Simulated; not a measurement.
**MgCl$_{2}$: what changed settings do**

The reference input for the program (plane-wave DFT with PAW):

```yaml
crystal:
  lattice:
    - [3.6443358841, 0.0, 0.0]
    - [-1.8221679421, 3.1560874556, 0.0]
    - [0.0, 0.0, 5.95717175]
  atoms:
    - { symbol: Mg, position: [0.0, 0.0, 0.0] }
    - { symbol: Cl, position: [0.33333333, 0.66666667, 0.22899248] }
    - { symbol: Cl, position: [0.66666667, 0.33333333, 0.77100752] }
basis:
  ecutwfc: 420
kpoints:
  mp_grid: { grid: [6, 6, 4] }
hamiltonian:
  xc: pbe
scf:
  occupations: { method: gaussian, width: 0.1 }
output:
  forces: true
  stress: true
  eigenvalues: true
```

Command:

```bash
dft run input.yaml --threads 1 --pin off --max-ram 1331MiB --backend cpu --events-out ev --progress --plain --runs-dir out
```

The run converges in 6 SCF iterations on 24 irreducible k-points: pressure 1.34 GPa, largest force 0.062 eV/Å, gap on the sampled k-points 5.54 eV.

The inputs are trials, many of them unsound on purpose. Their numbers show the effect of the settings and aren't properties of the material. Each trial's input is given as a difference from the reference's; energies are extrapolated to zero smearing where there is one, and pressure is positive in compression. Charged cells sit in a uniform background, and their pressures hang on that convention.

Trial 1:

```diff
 crystal:
   atoms:
-    - { symbol: Cl, position: [0.66666667, 0.33333333, 0.77100752] }
+    - { symbol: Cl, position: [0.6666666667, 0.3333333333, 0.77100752], spin: 1.0 }
 basis:
-  ecutwfc: 420
+  ecutwfc: "17 Ry"
 kpoints:
-  mp_grid: { grid: [6, 6, 4] }
+  mp_grid: { kspacing: 0.69 }
+  band_path: { path: [VBM, CBM], npoints: 5 }
 scf:
-  occupations: { method: gaussian, width: 0.1 }
+  occupations: { method: tetrahedron }
+  lower_state_search: "off"
 output:
+  populations: true
+magnetization:
+  spin_polarized: true
+  magnetic_field: 300
```

The run converges in 13 SCF iterations on 6 irreducible k-points: pressure 1.81 GPa (unreliable at so low a cutoff), largest force 0.080 eV/Å (unreliable too), gap on the sampled k-points 5.49 eV, cell moment 0.00 μB (in the typed magnetic field). It warns that the printed bands weren't solved further after the SCF; that the cutoff lies under the recommended one, 420 eV for these potentials; that the starting moments were lost; that the state wasn't tested for a lower one; that forces and stress under tetrahedra may miss the energy's slope.

Trial 2 (volume scaled):

```diff
 crystal:
   lattice:
-    - [3.6443358841, 0.0, 0.0]
-    - [-1.8221679421, 3.1560874556, 0.0]
-    - [0.0, 0.0, 5.95717175]
+    - [3.4521636287, 0.0, 0.0]
+    - [-1.7260818144, 2.9896614004, 0.0]
+    - [0.0, 0.0, 5.6430395822]
 basis:
-  ecutwfc: 420
+  ecutwfc: "9 Ha"
+  ecutrho_ratio: 2
+  precision: f64
 hamiltonian:
-  xc: pbe
+  xc: rpbe
+  hubbard: { sites: [{ species: Cl, l: p, u_eff: 2.0 }], projectors: atomic }
 scf:
+  max_iter: 68
```

The run converges in 7 SCF iterations on 24 irreducible k-points: pressure 16.69 GPa (unreliable at so low a cutoff), largest force 1.350 eV/Å (unreliable too), gap on the sampled k-points 7.52 eV. It warns that the cutoff lies under the recommended one, 420 eV for these potentials. Under a U the state reached may not be the lowest. Forces of RPBE on these PAW sets can be off by 10 %.

Trial 3:

```diff
 kpoints:
-  mp_grid: { grid: [6, 6, 4] }
+  mp_grid: { grid: [3, 3, 1] }
 hamiltonian:
+  hubbard: { sites: [{ species: Cl, l: p, u_eff: 1.2 }] }
 scf:
-  occupations: { method: gaussian, width: 0.1 }
+  occupations: { method: fixed }
 output:
+  populations: true
```

The run converges in 8 SCF iterations on 3 irreducible k-points: pressure 0.97 GPa, largest force 0.020 eV/Å, gap on the sampled k-points 6.00 eV.

Trial 4:

```diff
 basis:
-  ecutwfc: 420
+  ecutwfc: 160
 scf:
-  occupations: { method: gaussian, width: 0.1 }
+  occupations: { method: gaussian, width: 0.15 }
+  mixing: { beta: 0.34, ndim: 6 }
+  initial_density: { chi_scale: 0, normalization: atom }
+  max_iter: 96
```

The run converges in 7 SCF iterations on 24 irreducible k-points: energy 4.17 eV per atom above the reference, pressure -0.10 GPa (unreliable at so low a cutoff), largest force 0.125 eV/Å (unreliable too), gap on the sampled k-points 5.32 eV. It warns that the cutoff lies under the recommended one, 420 eV for these potentials.

Trial 5:

```diff
 crystal:
   atoms:
-    - { symbol: Cl, position: [0.66666667, 0.33333333, 0.77100752] }
+    - { symbol: Cl, position: [0.6666666667, 0.3333333333, 0.77100752], spin: 5.0 }
 basis:
-  ecutwfc: 420
+  ecutwfc: 300
 scf:
+  lower_state_search: "off"
 output:
+  populations: true
+magnetization:
+  spin_polarized: true
+  magnetic_field: 100
```

The run converges in 14 SCF iterations on 24 irreducible k-points: pressure 1.35 GPa, largest force 0.063 eV/Å, gap on the sampled k-points 5.53 eV, cell moment 0.00 μB (in the typed magnetic field). It warns that the cutoff lies under the recommended one, 420 eV for these potentials; that the starting moments were lost.

Trial 6:

```diff
+total_charge: 1
 scf:
-  occupations: { method: gaussian, width: 0.1 }
+  occupations: { method: fermi_dirac, width: "100 K" }
+  n_extra_bands: 3
```

The run converges in 9 SCF iterations on 24 irreducible k-points: pressure 2.98 GPa (with the neutralising background of the charged cell), largest force 0.339 eV/Å, no gap.

Trial 7:

```diff
 scf:
-  occupations: { method: gaussian, width: 0.1 }
+  occupations: { method: methfessel_paxton }
```

The run converges in 5 SCF iterations on 24 irreducible k-points: the reference's energy to 0.01 meV per atom, pressure 1.34 GPa, largest force 0.062 eV/Å, gap on the sampled k-points 5.54 eV.

Trial 8:

```diff
 hamiltonian:
-  xc: pbe
+  xc: rpbe
+  hubbard: { sites: [{ species: Cl, l: p, u_eff: 1.0 }] }
 scf:
-  occupations: { method: gaussian, width: 0.1 }
+  occupations: { method: fixed }
```

The run converges in 8 SCF iterations on 24 irreducible k-points: pressure 3.17 GPa, largest force 0.091 eV/Å, gap on the sampled k-points 6.21 eV.

Wall time of the runs with 3 atoms in the input: PBE+U single point, 3 s; PBE single point (6 runs), 1.6 to 15 s each; RPBE+U single point (2 runs), 3.3 to 5.8 s each. They ran on one thread (processor not recorded). The times give a sense of scale, and aren't a controlled comparison. The program was a development build.
